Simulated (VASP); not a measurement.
## SiC (Moissanite 3C) in VASP: convergence with ENCUT

Input of the first run (ENCUT 200 eV); the others differ in this setting and in those tied to it:

File INCAR:

```
SYSTEM = SiC
ALGO = Normal
EDIFF = 1E-7
ENCUT = 200
ISIF = 2
ISMEAR = 0
LASPH = .True.
LCHARG = .False.
LREAL = .False.
LWAVE = .False.
NBANDS = 11
NELM = 60
PREC = Accurate
SIGMA = 0.02
```

The input KPOINTS:

```
k-points
0
Gamma
  7 7 7
  0 0 0
```

Contents of POSCAR:

```
SiC
1.0
    0.0000000000      2.1790000000      2.1790000000
    2.1790000000      0.0000000000      2.1790000000
    2.1790000000      2.1790000000      0.0000000000
Si C
1 1
Direct
    0.0067170000     -0.0052090000     -0.0012860000
    0.7544170000      0.7482380000      0.7456880000
```

Potentials or basis: VASP PAW LDA potentials, release 64 (Si_GW, C_GW).

Run with:

```console
$ cat potpaw_LDA.64/Si_GW/POTCAR potpaw_LDA.64/C_GW/POTCAR > POTCAR
$ mpirun -np 1 vasp_std > vasp.out
```

The cell isn't the ideal one: atoms moved at random, drawn with an rms of 0.02 Å.

Hardware: 1 thread of Intel(R) Xeon(R) 6975P-C (Granite Rapids), with other jobs on the host.

| ENCUT | energy less the tightest run, at zero smearing (meV/atom) | largest force (eV/Å) | gap on the mesh (eV) | SCF cycles | CPU time (s) | peak memory (GiB) |
| --- | --- | --- | --- | --- | --- | --- |
| 200 eV | 1248.11 | 0.264 | 0.969 | 12 | 4.6 | 0.12 |
| 250 eV | 554.51 | 0.228 | 1.124 | 13 | 6.3 | 0.12 |
| 300 eV | 193.63 | 0.222 | 1.426 | 13 | 10 | 0.13 |
| 350 eV | 66.99 | 0.223 | 1.477 | 13 | 16 | 0.13 |
| 400 eV | 22.46 | 0.224 | 1.465 | 13 | 17 | 0.14 |
| 450 eV | 5.71 | 0.224 | 1.484 | 12 | 15 | 0.15 |
| 500 eV | 0.96 | 0.225 | 1.486 | 12 | 22 | 0.15 |
| 600 eV | -0.40 | 0.224 | 1.487 | 12 | 44 | 0.19 |
| 800 eV | 0.00 | 0.224 | 1.487 | 12 | 33 | 0.21 |

Against the tightest run, the energy stays within 1 meV/atom from 500 eV on; the largest force stays within 0.005 eV/Å from 250 eV on; the gap on the mesh stays within 0.01 eV from 450 eV on. The tightest run that finished is the yardstick and may itself not be fully converged.

Caveat, for the tightest run too: an odd mesh through Γ misses points on the zone boundary, where band edges often lie.
